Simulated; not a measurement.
LaP:

```
CELL_PARAMETERS angstrom
0.00000 3.01250 3.01250
3.01250 0.00000 3.01250
3.01250 3.01250 0.00000
ATOMIC_POSITIONS crystal
La 0.00000 0.00000 0.00000
P 0.50000 0.50000 0.50000
```

Base run:

| Property | Result |
| --- | --- |
| Program | unnamed code |
| Functional | RPBE |
| Potentials or basis | built-in PAW |
| Cutoff | 420 eV (not typed: the program's choice for these potentials) |
| k mesh | 8 × 8 × 8 |
| Occupations | gaussian, width 0.05 eV |
| Spin | no spin polarisation |

Its results: band gap on the k mesh none (metal or under the smearing width); pressure 2.8 GPa.

**Question.** The run is repeated on the same cell with these changes: functional from RPBE to LDA; occupations from gaussian, width 0.05 eV to gaussian, width 0.1 eV. What comes out?

**Answer.** Band gap on the k mesh none (metal or under the smearing width); pressure -3.2 GPa.

Caveats: the PAW data sets come from PBE, with cores solved anew for the run's functional, which leaves a small shift of forces and pressure.

Wall times with 2 atoms in the input: RPBE single point, 1.8 s; LDA single point, 2 s. They ran on one thread of Intel Xeon at 2.3 GHz. Each time covers all that its run computed. The hosts were shared, so the times are rough. The program was a development build.
